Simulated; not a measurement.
**An input for SrTiO₃**

We look at SrTiO₃: an experimental structure (space group I4/mcm), with 10 atoms per cell. Source: COD entry 2310687, which need not be the ambient phase.

Computed with a development build ahead of 0.2.0, DFT, PBE, PAW, plane waves, scalar-relativistic.

```yaml
crystal:
  lattice:
    - [-2.7555, 2.7555, 3.898]
    - [2.7555, -2.7555, 3.898]
    - [2.7555, 2.7555, -3.898]
  atoms:
    - { symbol: Sr, position: [0.75, 0.25, 0.5] }
    - { symbol: Sr, position: [0.25, 0.75, 0.5] }
    - { symbol: O, position: [0.25, 0.25, 0.0] }
    - { symbol: O, position: [0.75, 0.75, 0.0] }
    - { symbol: Ti, position: [0.0, 0.0, 0.0] }
    - { symbol: Ti, position: [0.5, 0.5, 0.0] }
    - { symbol: O, position: [0.7451, 0.2451, 0.9902] }
    - { symbol: O, position: [0.2451, 0.2549, 0.5] }
    - { symbol: O, position: [0.2549, 0.7549, 0.0098] }
    - { symbol: O, position: [0.7549, 0.7451, 0.5] }
hamiltonian:
  xc: pbe
  pseudopotentials: { kind: paw }
basis:
  ecutwfc: 420
kpoints:
  mp_grid: { grid: [4, 4, 5] }
scf:
  occupations: { method: gaussian, width: 0.02 }
  lower_state_search: "off"
  mixing: { betta: 0.3 }
output:
  forces: true
  stress: true
```

Gaps of semilocal functionals run low against measured ones.

Command:
```sh
dft run input.yaml --threads 2 --pin off --max-ram 5120MiB --backend cpu --events-out ev --progress --plain --runs-dir out
```

Machine: 2 threads of Intel(R) Xeon(R) Platinum 8175M CPU @ 2.50GHz (Skylake/Cascade Lake), with other jobs on the host.

Does the program run this input?

No, it refuses it: YAML parse error: error: line 27 column 13: unknown field `betta`, expected one of algorithm, preconditioner, beta, beta_mag, beta_mag_transverse, tau, ndim, q_tf, eps_inf, rho_ref, vacuum_switching, restart, globalisation, spin_hold, negative_modes [...]

What has to change?

The fault: misspelt key scf.mixing.betta. The key is scf.mixing.beta. Without it the same cell converges in 6 iterations, with a gap of 1.90 eV on the k-mesh.
